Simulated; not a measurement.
Runs of the program on KMnF3. The structure is cubic, space group Pm-3m (No. 221). The conventional cell has a = 4.189 Å, b = 4.189 Å, c = 4.189 Å, α = 90.00°, β = 90.00°, γ = 90.00°. Around Mn (site symmetry m-3m) lie 6 F at 2.09 Å. Around K (site symmetry m-3m) lie 12 F at 2.96 Å. F (site symmetry 4/mmm) is surrounded by 2 Mn at 2.09 Å.

```csv
U,gap on the mesh (eV),pressure (GPa),moment (μB),relaxed volume (Å³/atom)
Mn d U = 3 eV,3.10,0.0,5.00,14.86
Mn d U = 1 eV,(c),0.0,5.00,14.74
Mn d U = 8 eV,4.36,0.0,5.00,15.15
Mn d U = 4 eV,(a),0.0,5.00,(b)
Mn d U = 2 eV,2.77,0.0,5.00,14.80
```

Alike in all rows: task relaxation of cell and atoms; level r2SCAN+U; potentials or basis built-in PAW; spin collinear, ferromagnetic start; cell relaxed; k mesh 6 × 6 × 6; cutoff (eV) 500; smearing fermi-dirac 0.05 eV.

**Question.** Fill in the values left out.

**Answer.** (a) 3.41; (b) 14.92; (c) 2.41.

Caveats: the magnetic or orbital state may not be the lowest; the plane-wave basis is chosen anew once the cell has moved, so the energies of steps on either side of that aren't comparable; a cell with one magnetic atom can't hold antiferromagnetic order, which such compounds often take; the PAW data sets come from PBE, with cores solved anew for the run's functional, which leaves a small shift of forces and pressure.

A k mesh can miss the band edges.

Runs at the PBE level aren't shown here.

Run times: 5 timed runs behind this (r2SCAN+U cell relaxation; inputs of 5 atoms) took 18 to 22 s of wall time each (median 20 s), on 2 threads of Intel Xeon 6975P-C (Granite Rapids). Launch command: `dft run input.yaml --threads 2 --pin off --max-ram 5632MiB --backend cpu --events-out ev --progress --plain --runs-dir out`. The hosts were shared with other jobs. The program was a development build.
